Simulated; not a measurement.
## Na2SO4: which input changes reach the field gradients?

Cell: a structure deposited in the COD, taken as it stands.

Space group Fddd:1 (No. 70); a = 5.8500, b = 9.7500, c = 12.2900 Å.

```csv
site,Wyckoff,site symmetry,x,y,z
Na,16f,.2.,0.5000,0.6890,0.5000
S,8a,222,0.0000,0.0000,0.0000
O,32h,1,0.8530,0.9110,0.9310
```

One atom of each set is listed; the run and its k-mesh use a cell of 14 atoms with edges of 7.84, 6.81, 5.69 Å.

Reference run. Computed with an electronic-structure code: DFT, PBE, plane waves and PAW, scalar-relativistic, 420 eV cutoff, Γ-centred 5×5×5 k-points, Fermi–Dirac smearing 0.02 eV.

It gives V_zz (10²¹ V/m²) O 13.20 (η 0.09), Na -1.16 (η 0.32), S -0.27 (η 0.63). Each of these runs changes the input as listed (caps on SCF iterations aside):

A. scf.convergence.dr2_threshold: not typed → 1e-05; total_charge: not typed → 1
B. scf.mixing.preconditioner: not typed → none

(1) How does each run end, and how far do the gradients move?

## Answers

(1) 

```
run    O V_zz (η)   Na V_zz (η)    S V_zz (η)  largest change of a gradient tensor, all atoms                                                                                                               note
  A  11.36 (0.39)  -1.10 (0.32)  -0.24 (0.41)                                            3.70  converged; cell charge +1 on a uniform background; no gap left; odd number of electrons without spin polarisation
  B  13.20 (0.09)  -1.16 (0.32)  -0.27 (0.63)                                            0.00                                                                                                          converged
```

Run A moves them most, on O (V_zz from 13.20 to 11.36).

Run A changes scf.convergence.dr2_threshold, total_charge together, so the table can't tell their shares apart.

On the reference run: At this cell the principal stresses reach 5 GPa in size with PBE, which can matter for small gradients. The largest force is 0.5 eV/Å, so the atoms aren't at the calculated equilibrium and relaxing them would move these values.

Time and hardware: 3 timed runs behind this (inputs of 14 atoms) took 18 to 19 s of wall time each, on one thread of Arm Neoverse V2. Launch command: `dft run input.yaml --threads 1 --pin off --max-ram 2560MiB --backend cpu --events-out ev --progress --plain --runs-dir out`. The hosts were shared with other jobs. The program was a development build.
